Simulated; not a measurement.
Wires are cut from relaxed bulk TaRu (Pm-3m, 15.48 Å³/atom, gap on the mesh 0.00 eV); atoms and period are relaxed, and energies count from that bulk.

Level of theory: DFT PBEsol, scalar-relativistic, plane waves, PAW.

Cutoff 420 eV, Gaussian smearing of 0.05 eV, energies at zero smearing, symmetry of each start kept, no spin polarisation.

```json
{"start": "[111] wire, 16 host atoms a period", "atoms": "16", "k mesh": "1×1×10", "excess energy (eV per host atom)": "1.499", "line energy (eV/Å)": "4.638", "period (Å)": "5.171", "gap on the mesh (eV)": "0"}
{"start": "[111] wire, 24 host atoms a period", "atoms": "24", "k mesh": "1×1×10", "excess energy (eV per host atom)": "1.144", "line energy (eV/Å)": "5.261", "period (Å)": "5.220", "gap on the mesh (eV)": "0"}
```

Spin-orbit coupling is left out, which matters for the bands of heavy elements.

Each run keeps its start's symmetry and one magnetic start, so lower states can exist.

Cost: 2 runs of about 2.4 core-hours in all, on AMD EPYC 7R43 (Zen 3) (shared hosts).